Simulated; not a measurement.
Input of a run:

The input input.yaml:

```yaml
crystal:
  lattice:
    - [4.3113997005, 0.0, 0.0]
    - [-2.1556998503, 3.7337816665, 0.0]
    - [0.0, 0.0, 7.08878558]
  atoms:
    - { symbol: In, position: [0.3333333333, 0.6666666667, 0.00058814] }
    - { symbol: In, position: [0.6666666667, 0.3333333333, 0.50058814] }
    - { symbol: As, position: [0.3333333333, 0.6666666667, 0.37491186] }
    - { symbol: As, position: [0.6666666667, 0.3333333333, 0.87491186] }
hamiltonian:
  xc: pbe
  pseudopotentials: { kind: paw }
kpoints:
  mp_grid: { grid: [7, 7, 4] }
scf:
  occupations: { method: gaussian, width: 0.024 }
output:
  forces: true
  stress: true
  eigenvalues: true
```

Potentials or basis: built-in PAW.

Run with:

```console
$ dft run input.yaml --threads 2 --pin off --max-ram 5632MiB --backend cpu --events-out ev --progress --plain --runs-dir out
```

**Question.** Estimate the pressure.

**Answer.** 2.0 GPa.

**Question.** Estimate the largest force.

**Answer.** 0.010 eV/Å.

**Question.** What does it give for the band gap on the k mesh?

**Answer.** None (metal or under the smearing width).

Forces in eV/Å, atoms in the order of the input:
```
In   0.000  0.000  0.010
In   0.000  0.000  0.010
As   0.000  0.000 -0.010
As   0.000  0.000 -0.010
```

Caveat: this crystal is a semiconductor, whose small gap the functional closes, so the metal is an error of the method.

Timing: the PBE single point behind this (4 atoms in its input) took 5.3 s of wall time on 2 threads of Arm Neoverse V1, with a peak memory of 0.37 GiB. The host was shared with other jobs. The program was a development build.
